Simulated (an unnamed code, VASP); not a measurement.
One calculation of Li4HN, two programs

INCAR

```
PREC = Accurate
ENCUT = 520
EDIFF = 1E-7
ISMEAR = -1
SIGMA = 0.05
LREAL = F
LASPH = T
NELM = 80
ALGO = Normal
ISIF = 2
LWAVE = F
LCHARG = T
GGA = PE
LELF = T
LVHAR = T
NBANDS = 30
```

Contents of KPOINTS:

```
regular mesh
0
Gamma
  8 8 8
```

POSCAR

```
Li4HN
1.0
   -2.4382500000      2.4382500000      4.9384500000
    2.4382500000     -2.4382500000      4.9384500000
    2.4382500000      2.4382500000     -4.9384500000
N Li H
2 8 2
Direct
   -0.0009870000     -0.0065510000      0.0018160000
    0.7546610000      0.2450820000      0.5032050000
    0.7997180000      0.3044550000      0.9192730000
    0.6356010000      0.0349820000      0.9792040000
    0.3961380000      0.8812620000      0.1000940000
    0.0422790000      0.6494430000      0.0042910000
    0.9583560000      0.9464470000      0.6034640000
    0.1149310000      0.2044870000      0.5104940000
    0.3405670000      0.3528820000      0.3870590000
    0.6997930000      0.5946580000      0.4906210000
    0.5016250000      0.5035820000      0.0014120000
    0.2535420000      0.7471260000      0.4941620000
```

input.yaml

```yaml
crystal:
  lattice:
    - [-2.43825, 2.43825, 4.93845]
    - [2.43825, -2.43825, 4.93845]
    - [2.43825, 2.43825, -4.93845]
  atoms:
    - { symbol: "N", position: [-0.000987, -0.006551, 0.001816] }
    - { symbol: "N", position: [0.754661, 0.245082, 0.503205] }
    - { symbol: Li, position: [0.799718, 0.304455, 0.919273] }
    - { symbol: Li, position: [0.635601, 0.034982, 0.979204] }
    - { symbol: Li, position: [0.396138, 0.881262, 0.100094] }
    - { symbol: Li, position: [0.042279, 0.649443, 0.004291] }
    - { symbol: Li, position: [0.958356, 0.946447, 0.603464] }
    - { symbol: Li, position: [0.114931, 0.204487, 0.510494] }
    - { symbol: Li, position: [0.340567, 0.352882, 0.387059] }
    - { symbol: Li, position: [0.699793, 0.594658, 0.490621] }
    - { symbol: H, position: [0.501625, 0.503582, 0.001412] }
    - { symbol: H, position: [0.253542, 0.747126, 0.494162] }
hamiltonian:
  xc: pbe
  pseudopotentials: { kind: paw }
kpoints:
  mp_grid: { grid: [8, 8, 8] }
scf:
  occupations: { method: fermi_dirac, width: 0.05 }
output:
  forces: true
  stress: true
  eigenvalues: true
```

Change from the starting cell: atoms moved at random, drawn with an rms of 0.05 Å.

Alike in both runs: task single point; functional PBE; k mesh 8 × 8 × 8; occupations fermi-dirac, width 0.05 eV; no spin polarisation.

|  | VASP | unnamed code |
| --- | --- | --- |
| version | VASP 6.6.1 | unnamed code |
| potentials or method | VASP PAW PBE potentials, release 64 (N, Li_sv, H) | unnamed-code PAW |
| plane-wave cutoff (eV) | 520 | 420 |
| valence electrons in the cell | 36 | 36 |

|  | VASP | unnamed code | unnamed code less VASP |
| --- | --- | --- | --- |
| gap on the k mesh at the Fermi level (eV) | 2.08 | 2.08 | 0.000 |
| least direct gap on the mesh (eV) | 2.45 | 2.45 | +0.001 |
| rms of the force components (eV/Å) | 0.148 | 0.143 | -0.0052 |

Atom by atom the forces differ by 0.009 eV/Å (rms over components). With one functional, cell and mesh, what is left measures potentials, basis and numerics.

 A k mesh can miss the band edges.

How long it took:

|  | VASP | unnamed code |
| --- | --- | --- |
| wall time | not given | 14 s |
| run on | 1 core | 4 threads |
| processor | Intel Xeon Platinum 8488C (Sapphire Rapids) | Arm Neoverse V2 |
| launch command | `mpirun -np 1 vasp_std > vasp.out` | `dft run input.yaml --threads 4 --pin off --max-ram 10240MiB --backend cpu --events-out ev --progress --plain --runs-dir out` |

Each time is that of a single run on a shared host, so it is rough. A run may also have computed things that aren't shown. The unnamed code was a development build.
